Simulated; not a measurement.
# Mg2Sn: single points about a listed cell

A set of self-consistent runs on Mg2Sn under further strains and shifts, swapped elements, to map its energy surface near the listed cell.

Method: DFT PBE, scalar-relativistic, plane waves, PAW.

1 further run of the same task is left out (set aside as unsound or not needed).

## 1. Starting point

Symmetry: Fm-3m, No. 225, cubic system. The conventional cell has a = 6.759 Å, b = 6.759 Å, c = 6.759 Å, α = 90.00°, β = 90.00°, γ = 90.00°. Around Mg (site symmetry -43m) lie 4 Sn at 2.93 Å. Sn (site symmetry m-3m) is surrounded by 8 Mg at 2.93 Å.

Structure file:

```
Mg Sn
1.0
     0.00000    3.37950    3.37950
     3.37950    0.00000    3.37950
     3.37950    3.37950    0.00000
Mg Sn
2 1
Direct
  0.25000 0.25000 0.25000
  0.75000 0.75000 0.75000
  0.00000 0.00000 0.00000
```

The structure comes from the Crystallography Open Database.

## 2. One element swapped, cell strained: Sn → Si, first probe

Against the listed cell: Si takes all sites of Sn, and lengths are scaled by 0.960 as a first guess of the size; strain xx, yy, zz, yz, xz, xy = +1.8, +1.8, +1.8, +0.0, +0.0, +0.0 %.

The input, input.yaml:

```yaml
crystal:
  lattice:
    - [0.0, 3.303888239, 3.303888239]
    - [3.303888239, 0.0, 3.303888239]
    - [3.303888239, 3.303888239, 0.0]
  atoms:
    - { symbol: Mg, position: [0.25, 0.25, 0.25] }
    - { symbol: Mg, position: [0.75, 0.75, 0.75] }
    - { symbol: Si, position: [0.0, 0.0, 0.0] }
basis:
  ecutwfc: 420
kpoints:
  mp_grid: { grid: [6, 6, 6] }
hamiltonian:
  xc: pbe
scf:
  occupations: { method: gaussian, width: 0.1 }
output:
  forces: true
  stress: true
  eigenvalues: true
```

Launch:

```sh
dft run input.yaml --threads 1 --pin off --max-ram 1331MiB --backend cpu --events-out ev --progress --plain --runs-dir out
```

Log:

```text
[... 31 lines left out ...]
SCF 1 converged in 6 iterations: F = -4483.743081 eV  dr2 = 4.08e-11
SCF converged after 6 iterations
Free energy (F): -4483.743081 eV
Harris-Foulkes:  -4483.743081 eV  (|F-HF|=7.37e-11)
Internal energy: -4483.742668 eV  (E = F + TS)
E sigma→0 (E₀):  -4483.742875 eV
Entropy (-TS):   -0.000413 eV (-0.138 meV/atom)
Fermi energy:    5.052872 eV
--- Per-component energies (eV) ---
  E_band       = -729.646205
  E_kinetic    = 187.496425
  E_local      = -3489.387000  (includes V_loc(G=0)·N_el)
  E_nonlocal   = 216.358706
  E_hartree    = 1267.236927
  E_xc         = -110.998014
  E_vxc        = -118.712576  (∫ρ·V_xc dr)
  E_paw        = -1098.107148  (= ΣΔE_a)
  E_vpaw       = -59.875764  (= ΣTr[D̂ρ^β])
  E_aug_tail   = 0.000002  (compensation charges beyond the density's cutoff)
  E_ewald      = -1456.342568
  E_smearing   = -0.000413  (= −TS)
  E_closure    = 0.000000  (closes the sum)
  Σ components = -4483.743081   (vs F -4483.743081, Δ=0.00e0)
--- Forces (eV/Å), atoms counted from 1 ---
  atom   1  Mg    -0.00000000     0.00000000    -0.00000000
  atom   2  Mg    -0.00000000     0.00000000    -0.00000000
  atom   3  Si    -0.00000000     0.00000000     0.00000000
  max |Σ_I F_I| component: 1.11e-16 eV/Å
--- Stress (GPa, compression-positive) ---
       -4.868098      -0.000000      -0.000000
        0.000000      -4.868098      -0.000000
        0.000000       0.000000      -4.868098
  P = ⅓ Tr σ = -4.8681 GPa (-48.681 kbar)
--- Band table (eV; the first three rows and the last of 16) ---
  k-point 0: bands = ["-71.2501", "-71.2484", "-38.0071", "-38.0071", "-38.0071", "-37.9982", "-37.9982", "-37.9982", "-3.6807", "4.9369", "4.9369", "4.9369", "6.1351", "7.3496", "7.3496", "7.3496"]
  k-point 1: bands = ["-71.2500", "-71.2485", "-38.0066", "-38.0065", "-38.0065", "-37.9988", "-37.9988", "-37.9988", "-3.4617", "3.2828", "4.7079", "4.7079", "6.4270", "7.7251", "7.7251", "8.2315"]
  k-point 2: bands = ["-71.2497", "-71.2488", "-38.0050", "-38.0049", "-38.0049", "-38.0006", "-38.0004", "-38.0004", "-2.8880", "1.4278", "4.3970", "4.3970", "5.9431", "7.6500", "7.6500", "9.8187"]
  k-point 15: bands = ["-71.2494", "-71.2491", "-38.0090", "-38.0084", "-38.0054", "-38.0000", "-37.9971", "-37.9966", "-1.9560", "1.1446", "2.1423", "2.6704", "6.6535", "6.8102", "9.6042", "9.6463"]
```

Wall time 2.8 s (1 thread of an x86-64 CPU, shared host); peak memory 0.32 GiB.

## 3. One element swapped, cell strained: Sn → Si

input.yaml, as its differences from that of step 2:

```diff
@@ -12,3 +12,3 @@
 kpoints:
-  mp_grid: { grid: [6, 6, 6] }
+  mp_grid: { grid: [10, 10, 10] }
 hamiltonian:
@@ -16,3 +16,3 @@
 scf:
-  occupations: { method: gaussian, width: 0.1 }
+  occupations: { method: gaussian, width: 0.01 }
 output:
```

Launch:

```sh
dft run input.yaml --threads 1 --pin off --max-ram 1331MiB --backend cpu --events-out ev --progress --plain --runs-dir out
```

Log:

```text
Warning: RAYON_NUM_THREADS=1 ignored (pool sized by the plan → 1); use --threads N
Engine: dft, x86_64-unknown-linux-gnu
Pseudopotentials: kind: paw
Pseudopotential: Mg, paw, valence charge 10, recommended cutoff 420 eV (normal), Mg.paw
Pseudopotential: Si, paw, valence charge 4, recommended cutoff 420 eV (normal), Si.paw
Functional definition: PBE
  parameter kappa = 0.804
  parameter beta = 0.06672455060314922
  exchange = pbe_x(kappa = kappa, mu = beta*pi^2/3)
  correlation = pbe_c(beta = beta)
Crystal: 3 atoms, lattice volume = 72.128 Å³
Basis set: ecut = 420 eV, 1411 PW (Γ), exchange–correlation on 64×64×64 points (8 copies of the dense FFT grid, shifted against one another)
Bands: 16, of which v1, the nominal top of the filled ones, is band 12 counted from 1 (11 counted from 0)
Symmetry: 48 space group operations
Space group: Fm-3m (ITA 225), of the structure as read, at distance tolerance 4.2e-5 Å
k-points: 47 of 1000
Non-local potential: Mg, projectors of the file, l = 0: 3, l = 1: 2, l = 2: 1
Non-local potential: Si, projectors of the file, l = 0: 2, l = 1: 2, l = 2: 2
PAW form: soft (Blöchl's): semilocal exchange-correlation on the pseudo side does not see the compensation charge
PAW one-centre angular grid: Mg, 110 points (default); XC on 64 Gauss nodes
PAW one-centre angular grid: Si, 110 points (default); XC on 64 Gauss nodes
Initial density: superposition of atomic densities (neutral atoms: chi_scale 0, normalization atom), corrected by the library's trained network
Initial wavefunctions: pseudopotential atomic-orbital guess
Functional: x = pbe(κ = 0.804, μ = 0.2195149727645171), c = pbe(β = 0.06672455060314922)
SCF iter   1: F=—  HF=-4483.771590 eV  |F-HF|=—  |Δ(HF+E_count)|=         —  Δρ=2.93e-3  dr2=1.77e-2  ethr=1.77e-3  ⟨swp⟩=6.1  Hψ=3975  notcnv=0
preconditioner: auto → none  [insulator: Δε(μ)=0.168 eV  Ē_g=6.555 eV  σ=0.010 eV  W_gap=1.00  n_scr=14 (ndim 8)  ℏωp=12.4 eV  f_vac=0.016  D(μ)=0.00/eV (n_scr^D=0)  ε∞_Penn≈4.6]
SCF iter   2: F=—  HF=-4483.765862 eV  |F-HF|=—  |Δ(HF+E_count)|=   5.73e-3  Δρ=8.19e-4  dr2=5.48e-4  ethr=7.38e-5  ⟨swp⟩=3.0  Hψ=1547  notcnv=0
SCF iter   3: F=—  HF=-4483.765911 eV  |F-HF|=—  |Δ(HF+E_count)|=   4.88e-5  Δρ=3.72e-4  dr2=1.32e-4  ethr=2.28e-6  ⟨swp⟩=2.1  Hψ=925  notcnv=0
SCF iter   4: F=—  HF=-4483.765941 eV  |F-HF|=—  |Δ(HF+E_count)|=   2.98e-5  Δρ=1.66e-5  dr2=2.39e-7  ethr=5.52e-7  ⟨swp⟩=1.9  Hψ=846  notcnv=0
SCF iter   5: F=—  HF=-4483.765919 eV  |F-HF|=—  |Δ(HF+E_count)|=   2.19e-5  Δρ=2.97e-6  dr2=4.33e-9  ethr=9.95e-10  ⟨swp⟩=2.0  Hψ=940  notcnv=0
SCF iter   6: F=-4483.765919 eV  HF=-4483.765919 eV  |F-HF|=9.73e-11  |Δ(HF+E_count)|=   8.19e-9  Δρ=2.26e-7  dr2=5.10e-11  ethr=1.80e-11  ⟨swp⟩=2.0  Hψ=2314  notcnv=0
SCF 1 converged in 6 iterations: F = -4483.765919 eV  dr2 = 5.10e-11
SCF converged after 6 iterations
Free energy (F): -4483.765919 eV
Harris-Foulkes:  -4483.765919 eV  (|F-HF|=9.73e-11)
Internal energy: -4483.765919 eV  (E = F + TS)
E sigma→0 (E₀):  -4483.765919 eV
Fermi energy:    5.047297 eV
--- Per-component energies (eV) ---
  E_band       = -729.578294
  E_kinetic    = 187.423992
  E_local      = -3489.493877  (includes V_loc(G=0)·N_el)
  E_nonlocal   = 216.410182
  E_hartree    = 1267.321066
  E_xc         = -110.992139
  E_vxc        = -118.701873  (∫ρ·V_xc dr)
  E_paw        = -1098.092577  (= ΣΔE_a)
  E_vpaw       = -59.859033  (= ΣTr[D̂ρ^β])
  E_aug_tail   = 0.000002  (compensation charges beyond the density's cutoff)
  E_ewald      = -1456.342568
  E_smearing   = -0.000000  (= −TS)
  E_closure    = 0.000000  (closes the sum)
  Σ components = -4483.765919   (vs F -4483.765919, Δ=0.00e0)
--- Forces (eV/Å), atoms counted from 1 ---
  atom   1  Mg    -0.00000000     0.00000000    -0.00000000
  atom   2  Mg    -0.00000000     0.00000000    -0.00000000
  atom   3  Si    -0.00000000     0.00000000     0.00000000
  max |Σ_I F_I| component: 1.39e-16 eV/Å
--- Stress (GPa, compression-positive) ---
       -4.824727      -0.000000       0.000000
       -0.000000      -4.824727       0.000000
        0.000000       0.000000      -4.824727
  P = ⅓ Tr σ = -4.8247 GPa (-48.247 kbar)
--- Band table (eV; the first three rows and the last of 47) ---
  k-point 0: bands = ["-71.2403", "-71.2387", "-37.9974", "-37.9974", "-37.9974", "-37.9885", "-37.9885", "-37.9885", "-3.6899", "4.9260", "4.9260", "4.9260", "6.1258", "7.3475", "7.3475", "7.3475"]
  k-point 1: bands = ["-71.2403", "-71.2387", "-37.9972", "-37.9972", "-37.9972", "-37.9887", "-37.9887", "-37.9887", "-3.6100", "4.0908", "4.8295", "4.8295", "6.5080", "7.5198", "7.5198", "7.5812"]
  k-point 2: bands = ["-71.2402", "-71.2388", "-37.9967", "-37.9966", "-37.9966", "-37.9894", "-37.9894", "-37.9894", "-3.3785", "2.8692", "4.6273", "4.6273", "6.3209", "7.7893", "7.7893", "8.6081"]
  k-point 46: bands = ["-71.2396", "-71.2394", "-37.9992", "-37.9989", "-37.9947", "-37.9914", "-37.9873", "-37.9870", "-1.9644", "1.2919", "1.8947", "2.5905", "7.0925", "7.3233", "9.0312", "9.0327"]
```

Wall time 5.9 s (1 thread of an x86-64 CPU, shared host); peak memory 0.36 GiB.

## 4. A run with other settings

input.yaml, as its differences from that of step 3:

```diff
@@ -17,5 +17,9 @@
   occupations: { method: gaussian, width: 0.01 }
+  max_iter: 75
 output:
   forces: true
+  eigenvalues: true
   stress: true
-  eigenvalues: true
+magnetization:
+  spin_polarized: true
+  initial_magnetization: 1
```

Launch:

```sh
dft run input.yaml --threads 1 --pin off --max-ram 1331MiB --backend cpu --events-out ev --progress --plain --runs-dir out
```

Log:

```text
Warning: RAYON_NUM_THREADS=1 ignored (pool sized by the plan → 1); use --threads N
Engine: dft, x86_64-unknown-linux-gnu
Pseudopotentials: kind: paw
Pseudopotential: Mg, paw, valence charge 10, recommended cutoff 420 eV (normal), Mg.paw
Pseudopotential: Si, paw, valence charge 4, recommended cutoff 420 eV (normal), Si.paw
Functional definition: PBE
  parameter kappa = 0.804
  parameter beta = 0.06672455060314922
  exchange = pbe_x(kappa = kappa, mu = beta*pi^2/3)
  correlation = pbe_c(beta = beta)
Crystal: 3 atoms, lattice volume = 72.128 Å³
Basis set: ecut = 420 eV, 1411 PW (Γ), exchange–correlation on 64×64×64 points (8 copies of the dense FFT grid, shifted against one another)
Bands: 17, of which v1, the nominal top of the filled ones, is band 12 counted from 1 (11 counted from 0)
Symmetry: 48 space group operations
Space group: Fm-3m (ITA 225), of the structure as read, at distance tolerance 4.2e-5 Å
Magnetic group: BNS 225.116 (UNI 1618), of the structure as read, at distance tolerance 4.2e-5 Å
k-points: 47 of 1000
Non-local potential: Mg, projectors of the file, l = 0: 3, l = 1: 2, l = 2: 1
Non-local potential: Si, projectors of the file, l = 0: 2, l = 1: 2, l = 2: 2
PAW form: soft (Blöchl's): semilocal exchange-correlation on the pseudo side does not see the compensation charge
PAW one-centre angular grid: Mg, 110 points (default); XC on 64 Gauss nodes
PAW one-centre angular grid: Si, 110 points (default); XC on 64 Gauss nodes
Initial density: superposition of atomic densities (chi_scale 0.1, normalization cell, long waves kept (reshape's long-wave potential 0.00 eV rms))
Starting moments: Σ|m| = 1 μB on 3 of 3 sites
Initial wavefunctions: pseudopotential atomic-orbital guess
Functional: x = pbe(κ = 0.804, μ = 0.2195149727645171), c = pbe(β = 0.06672455060314922)
iter 1 solved again at ethr=2.54e-3 eV; its pass at ethr=3.10e-3 eV (dr2=6.10e-1 eV) is discarded
SCF iter   1: F=—  HF=-4483.011093 eV  |F-HF|=—  |Δ(HF+E_count)|=         —  Δρ=3.02e-2 (↑2.56e-2 ↓3.02e-2)  dr2=5.97e-1  dr2_m=4.44e-1  M=1.000 μB ∫|m|=1.000 μB  β_m=1.00  ethr=2.54e-3  ⟨swp⟩=1.0  Hψ=10590  notcnv=0
preconditioner: auto → Kerker (q_TF=auto, 2.271 Å⁻¹)  [metal: Δε(μ)=0.004 eV  Ē_g=7.316 eV  σ=0.010 eV  W_gap=0.21  n_scr=14 (ndim 8)  ℏωp=12.4 eV  f_vac=0.000  D(μ)=4.52/eV (n_scr^D=58)]
spin=Collinear: Kerker preconditioning applied to the charge; magnetization (m = ρ↑ − ρ↓) channel mixes plain (no charge-response kernel on spin).
SCF iter   2: F=—  HF=-4483.654951 eV  |F-HF|=—  |Δ(HF+E_count)|=         —  Δρ=1.57e-2 (↑1.13e-2 ↓1.57e-2)  dr2=8.54e-1  dr2_m=3.73e-2  M=0.000 μB ∫|m|=0.042 μB  β_m=0.30  ethr=2.49e-3  ⟨swp⟩=1.7  Hψ=1861  notcnv=0
Mixer restart at iter 2: flushing history
preconditioner: auto → none  [insulator: Δε(μ)=0.313 eV  Ē_g=7.304 eV  σ=0.010 eV  W_gap=1.00  n_scr=14 (ndim 8)  ℏωp=12.4 eV  f_vac=0.000  D(μ)=0.00/eV (n_scr^D=0)  ε∞_Penn≈3.9]
SCF iter   3: F=—  HF=-4483.632358 eV  |F-HF|=—  |Δ(HF+E_count)|=   2.26e-2  Δρ=8.99e-3 (↑7.28e-3 ↓8.99e-3)  dr2=1.60e-1  dr2_m=1.86e-2  M=0.000 μB ∫|m|=0.027 μB  β_m=0.30  ethr=2.49e-3  ⟨swp⟩=2.1  Hψ=2384  notcnv=0
SCF iter   4: F=—  HF=-4483.693910 eV  |F-HF|=—  |Δ(HF+E_count)|=   6.16e-2  Δρ=4.86e-3 (↑4.86e-3 ↓4.79e-3)  dr2=2.31e-2  dr2_m=9.17e-3  M=0.000 μB ∫|m|=0.019 μB  β_m=0.30  ethr=6.68e-4  ⟨swp⟩=2.0  Hψ=2623  notcnv=0  defer=63
SCF iter   5: F=—  HF=-4483.733465 eV  |F-HF|=—  |Δ(HF+E_count)|=   3.96e-2  Δρ=2.73e-3 (↑2.73e-3 ↓2.50e-3)  dr2=3.07e-4  dr2_m=4.46e-3  M=0.000 μB ∫|m|=0.014 μB  β_m=0.30  ethr=9.62e-5  ⟨swp⟩=2.3  Hψ=2179  notcnv=0  defer=70
SCF iter   6: F=—  HF=-4483.749841 eV  |F-HF|=—  |Δ(HF+E_count)|=   1.64e-2  Δρ=1.87e-3 (↑1.87e-3 ↓1.80e-3)  dr2=2.27e-5  dr2_m=2.21e-3  M=0.000 μB ∫|m|=0.011 μB  β_m=0.30  ethr=1.28e-6  ⟨swp⟩=2.0  Hψ=3056  notcnv=0  defer=70
SCF iter   7: F=—  HF=-4483.757949 eV  |F-HF|=—  |Δ(HF+E_count)|=   8.11e-3  Δρ=1.30e-3 (↑1.28e-3 ↓1.30e-3)  dr2=3.04e-6  dr2_m=1.10e-3  M=0.000 μB ∫|m|=0.008 μB  β_m=0.30  ethr=9.47e-8  ⟨swp⟩=2.0  Hψ=2997  notcnv=0  defer=70
Mixer restart at iter 7: flushing history
spin-set hold released at iteration 7 (site moments contracting): the magnetisation degrees of freedom join the quasi-Newton model from the next iteration; the mixer history was flushed
SCF iter   8: F=—  HF=-4483.761962 eV  |F-HF|=—  |Δ(HF+E_count)|=   4.01e-3  Δρ=9.16e-4 (↑9.13e-4 ↓9.16e-4)  dr2=6.82e-7  dr2_m=5.52e-4  M=0.000 μB ∫|m|=0.006 μB  β_m=0.65  ethr=1.27e-8  ⟨swp⟩=2.2  Hψ=2671  notcnv=0  defer=70
SCF iter   9: F=—  HF=-4483.765927 eV  |F-HF|=—  |Δ(HF+E_count)|=   3.96e-3  Δρ=4.85e-5 (↑4.85e-5 ↓4.66e-5)  dr2=7.72e-7  dr2_m=1.43e-6  M=0.000 μB ∫|m|=0.001 μB  β_m=0.74  ethr=2.84e-9  ⟨swp⟩=3.3  Hψ=4214  notcnv=0  defer=70
SCF iter  10: F=—  HF=-4483.765919 eV  |F-HF|=—  |Δ(HF+E_count)|=   7.89e-6  Δρ=1.58e-5 (↑1.58e-5 ↓1.53e-5)  dr2=3.62e-7  dr2_m=1.29e-7  M=0.000 μB ∫|m|=0.000 μB  β_m=0.75  ethr=2.84e-9  ⟨swp⟩=2.4  Hψ=2390  notcnv=0  defer=70
SCF iter  11: F=—  HF=-4483.765919 eV  |F-HF|=—  |Δ(HF+E_count)|=   1.37e-7  Δρ=6.38e-6 (↑5.38e-6 ↓6.38e-6)  dr2=9.99e-8  dr2_m=1.44e-8  M=0.000 μB ∫|m|=0.000 μB  β_m=0.69  ethr=4.17e-10  ⟨swp⟩=6.6  Hψ=6430  notcnv=0
SCF iter  12: F=—  HF=-4483.765919 eV  |F-HF|=—  |Δ(HF+E_count)|=   6.27e-9  Δρ=8.36e-7 (↑8.34e-7 ↓8.36e-7)  dr2=6.36e-13  dr2_m=4.61e-10  M=0.000 μB ∫|m|=0.000 μB  β_m=0.84  ethr=4.16e-10  ⟨swp⟩=4.1  Hψ=4312  notcnv=0
SCF iter  13: F=-4483.765919 eV  HF=-4483.765919 eV  |F-HF|=6.37e-12  |Δ(HF+E_count)|=   3.40e-9  Δρ=8.30e-8 (↑8.30e-8 ↓7.17e-8)  dr2=3.21e-12  dr2_m=2.54e-12  M=0.000 μB ∫|m|=0.000 μB  ethr=1.00e-12  ⟨swp⟩=3.8  Hψ=4216  notcnv=0
SCF 1 converged in 13 iterations: F = -4483.765919 eV  dr2 = 3.21e-12
the search or the solves at the SCF's close seem to have found levels that the self-consistency loop had missed (the run counts 1). By its estimate they hold under 1e-12 electrons; where the run keeps them, the occupations were computed again with them
WARN: the starting moments were not kept: the SCF closed with an absolute magnetisation of 3.3e-6 μB, where they sum to 1 μB in size (3 sites). That is at most 0.1 of that sum. Measured as dr2_m measures the in/out step, that magnetisation stands 6.4e-13 eV from none, at or under the dr2_threshold of 1.0e-7 eV: it is no larger than a step whose dr2_m would equal this threshold. The system may hold no moment; this SCF shows only that its start led to no more than that. To try another start: raise the starting moments (crystal.atoms[].spin, magnetization.per_species, magnetization.initial_magnetization, or on a non-collinear deck that types none of these the spinor_matrix: blocks that start its atoms; where the total moment is fixed, keep their sum and leave initial_magnetization as it is; typed ones take the place of any that the run laid by itself, positive ones on a crystal's lanthanoids without a Hubbard term where scf.initial_density.shell_occupations: [] is typed) or, if the notice of its spin-set hold's release reads "site moments contracting" or "site moments show no strong build", lengthen the hold (scf.mixing.spin_hold: { on: { confirm: 4 } }). Each may lead to a state that holds a moment. A second SCF, from the converged charge density, with the starting moments and any scf.initial_density.shell_occupations laid on it anew, would have followed, and was not run: the deck does not ask for one (magnetization.retry_lost_moments is false, the default). To let it run, set magnetization.retry_lost_moments: true and run the deck again, where that key's refused combinations let it; where memory then withholds it, that run's warning says so.
SCF converged after 13 iterations
Magnetization: 0.0000 μB (12.0000 up, 12.0000 down)
Absolute magnetization: 0.0000 μB (∫|ρ↑−ρ↓|, with the PAW one-centre terms)
Spin contamination: 0.0000 ħ² per cell (⟨S²⟩ above its minimum at these occupations)
Per-site moments (μB) at R_I (Å): [(-3.998450622197725e-7, 1.180266097823436), (-3.9984506220017607e-7, 1.1802660978234356), (1.1855694488557602e-6, 1.1802660978234356)]
Free energy (F): -4483.765919 eV
Harris-Foulkes:  -4483.765919 eV  (|F-HF|=6.37e-12)
Internal energy: -4483.765919 eV  (E = F + TS)
E sigma→0 (E₀):  -4483.765919 eV
Fermi energy:    5.047295 eV
--- Per-component energies (eV) ---
  E_band       = -729.578586
  E_kinetic    = 187.423977
  E_local      = -3489.493975  (includes V_loc(G=0)·N_el)
  E_nonlocal   = 216.410210
  E_hartree    = 1267.321128
  E_xc         = -110.992134
  E_vxc        = -118.701865  (∫ρ·V_xc dr)
  E_paw        = -1098.092560  (= ΣΔE_a)
  E_vpaw       = -59.859075  (= ΣTr[D̂ρ^β])
  E_aug_tail   = 0.000002  (compensation charges beyond the density's cutoff)
  E_ewald      = -1456.342568
  E_smearing   = -0.000000  (= −TS)
  E_closure    = 0.000000  (closes the sum)
  Σ components = -4483.765919   (vs F -4483.765919, Δ=0.00e0)
--- Forces (eV/Å), atoms counted from 1 ---
  atom   1  Mg     0.00000000    -0.00000000     0.00000000
  atom   2  Mg     0.00000000     0.00000000     0.00000000
  atom   3  Si    -0.00000000     0.00000000    -0.00000000
  max |Σ_I F_I| component: 9.25e-17 eV/Å
--- Stress (GPa, compression-positive) ---
       -4.824722       0.000000       0.000000
        0.000000      -4.824722       0.000000
        0.000000       0.000000      -4.824722
  P = ⅓ Tr σ = -4.8247 GPa (-48.247 kbar)
--- Band table (eV; the first three rows and the last of 94) ---
  k-point 0 ↑: bands = ["-71.2404", "-71.2387", "-37.9974", "-37.9974", "-37.9974", "-37.9885", "-37.9885", "-37.9885", "-3.6899", "4.9259", "4.9259", "4.9259", "6.1258", "7.3475", "7.3475", "7.3475", "10.3249"]
  k-point 1 ↑: bands = ["-71.2403", "-71.2387", "-37.9973", "-37.9972", "-37.9972", "-37.9888", "-37.9887", "-37.9887", "-3.6100", "4.0908", "4.8295", "4.8295", "6.5080", "7.5198", "7.5198", "7.5812", "9.9781"]
  k-point 2 ↑: bands = ["-71.2402", "-71.2388", "-37.9967", "-37.9966", "-37.9966", "-37.9894", "-37.9894", "-37.9894", "-3.3785", "2.8692", "4.6272", "4.6272", "6.3209", "7.7893", "7.7893", "8.6081", "9.6438"]
  k-point 46 ↓: bands = ["-71.2396", "-71.2394", "-37.9992", "-37.9989", "-37.9947", "-37.9914", "-37.9873", "-37.9871", "-1.9644", "1.2919", "1.8947", "2.5905", "7.0925", "7.3233", "9.0312", "9.0327", "12.4925"]
```

Wall time 22 s (1 thread of an x86-64 CPU, shared host); peak memory 0.4 GiB.

## 5. Can this result be trusted?

The run converged and reported no error, with warnings (seeded moment not kept). Its log warns: «the starting moments were not kept: the SCF closed with an absolute magnetisation of 3.3e-6 μB, where they sum to 1 μB in size (3 sites) ...»

The suspect setting: magnetization.spin_polarized is true; magnetization.initial_magnetization is 1. The risk: unrealistic starting moment. The run ends with a total moment of 0.00 μB. Here it did no harm, as the sound run's energy shows (within 1 meV an atom).

To undo it: delete magnetization.spin_polarized and magnetization.initial_magnetization (the default then holds).

| run | ending | energy change | pressure (GPa) | gap (eV) | force (eV/Å) | cycles | time |
| --- | --- | --- | --- | --- | --- | --- | --- |
| step 3 | converged | 0 | -4.8 | 0.24 | 0.00 | 6 | 5.9 s |
| altered | converged | 0.0 meV/atom | -4.8 | 0.24 | 0.00 | 13 | 22 s |

With the changed spin polarisation the energy stays within 0.5 meV/atom: no moment survives, so both runs end on the same non-magnetic state.

(Continued in part 2 of 2.)
